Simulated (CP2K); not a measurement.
Runs of CP2K 2026.2 on CuCl2. Symmetry: P4/mmm, No. 123, tetragonal system. Conventional cell: a = 4.521 Å, b = 4.521 Å, c = 4.318 Å, α = 90.00°, β = 90.00°, γ = 90.00°. Around Cu (site symmetry 4/mmm) lie 4 Cl at 2.26 Å. Cl (site symmetry mmm) has 2 Cu at 2.26 Å as nearest neighbours. Measurements of this composition are mostly on another form, of space group No. 12.

```tsv
task	level	potentials or basis	cell	k mesh	EPS_DEFAULT	NGRIDS	EXTRAPOLATION	optimiser	most steps	gap on the mesh (eV)	pressure (GPa)
relaxation of cell and atoms	LDA	GTH_POTENTIALS Cu GTH-PADE-q11, Cl GTH-PADE-q7; TZVP-MOLOPT-PBE-GTH basis	relaxed	5 × 5 × 5	1.0E-9	5	USE_PREV_P	BFGS	40	none	0.0
band structure	LDA	GTH_POTENTIALS Cu GTH-PADE-q11, Cl GTH-PADE-q7; TZVP-MOLOPT-PBE-GTH basis	as given	6 × 6 × 6	1.0E-10	4	-	-	-	none	-2.8
band structure	SCAN	POTENTIAL_UZH Cu GTH-SCAN-q11, Cl GTH-SCAN-q7; TZVP-MOLOPT-SCAN-GTH basis	as given	6 × 6 × 6	1.0E-10	4	-	-	-	none	-0.8
band structure	TASK	POTENTIAL_UZH Cu GTH-SCAN-q11, Cl GTH-SCAN-q7; TZVP-MOLOPT-SCAN-GTH basis	as given	6 × 6 × 6	1.0E-10	5	-	-	-	none	(a)
band structure	r2SCAN	POTENTIAL_UZH Cu GTH-SCAN-q11, Cl GTH-SCAN-q7; TZVP-MOLOPT-SCAN-GTH basis	as given	6 × 6 × 6	1.0E-9	4	-	-	-	none	-0.7
```

Alike in all rows: no spin polarisation; smearing fermi-dirac 0.05 eV.

Question: Fill in the values left out.

Answer: (a) 1.7.

Caveats: the basis of atomic orbitals isn't converged, which shifts pressures, moduli and gaps; an odd number of electrons without spin polarisation forces a metal; a magnetic or distorted state may lie lower; the run has no spin polarisation; semilocal functionals often make such compounds metallic where correlation or magnetic order opens a gap, which also shifts bond lengths; the potentials were made for another functional, which shifts forces and pressure (some runs).

A k mesh can miss the band edges.

A gap of «none» marks a metal or a gap under the smearing width.

Not every run made on this cell is shown here.

Wall-clock times with 3 atoms in the input: LDA band structure, 33 s; r2SCAN band structure, 60 s; TASK band structure, 65 s; SCAN band structure, 1.8 min; LDA cell relaxation, 3.1 min. They ran on one thread of AMD EPYC 9R45 (Zen 5) or Arm Neoverse V2. Launch command of the longest: `OMP_NUM_THREADS=1 cp2k.psmp -i cucl2_vcrelax.inp -o cucl2_vcrelax.out`. The times give a sense of scale, and aren't a controlled comparison. The hosts were shared with other jobs, which can slow a run.
